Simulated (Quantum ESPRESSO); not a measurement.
Crystal: CuTe.

```
Cu Te
1.0
    -1.94838    2.01497   -2.64115
    -1.94838    2.01497    2.64115
     3.89676    4.02993    0.00000
Cu Te
2 2
Direct
  0.64692 0.49028 0.17625
  0.24619 0.43444 0.70207
  0.28395 0.37072 0.28904
  0.82294 0.70456 0.83264
```

The cell comes from a database or a generator and needn't be the stable form of this composition.

Base run:

```yaml
Program: Quantum ESPRESSO 7.5
Functional: PBE
Potentials_or_basis: SSSP 1.3 efficiency PBE
Cutoff: 748 eV
Density_cutoff: 5987 eV
k_mesh: 7 × 7 × 5
Occupations: fermi-dirac, width 0.05 eV
Spin: no spin polarisation
```

Its results: band gap on the k mesh none (metal or under the smearing width); pressure 93.8 GPa; largest force 60.261 eV/Å.

Problem. The run is repeated on the same cell with these changes: functional from PBE to vdW-DF-cx; occupations from fermi-dirac, width 0.05 eV to cold, width 0.136 eV. What comes out?

Solution. Band gap on the k mesh none (metal or under the smearing width); pressure 90.2 GPa; largest force 60.206 eV/Å.

Caveats: the pressure on the cell as given is tens of GPa; forces of over 1 eV/Å show positions far from the minimum, so gaps and moduli don't describe the material at rest (some runs); the potentials were made for another functional, which shifts forces and pressure (some runs).

Wall time of the runs with 4 atoms in the input: PBE single point, 82 s; vdW-DF-cx single point, 2.3 min. They ran on one thread of AMD EPYC 9R45 (Zen 5). This isn't a like-for-like benchmark. The hosts were shared with other jobs.
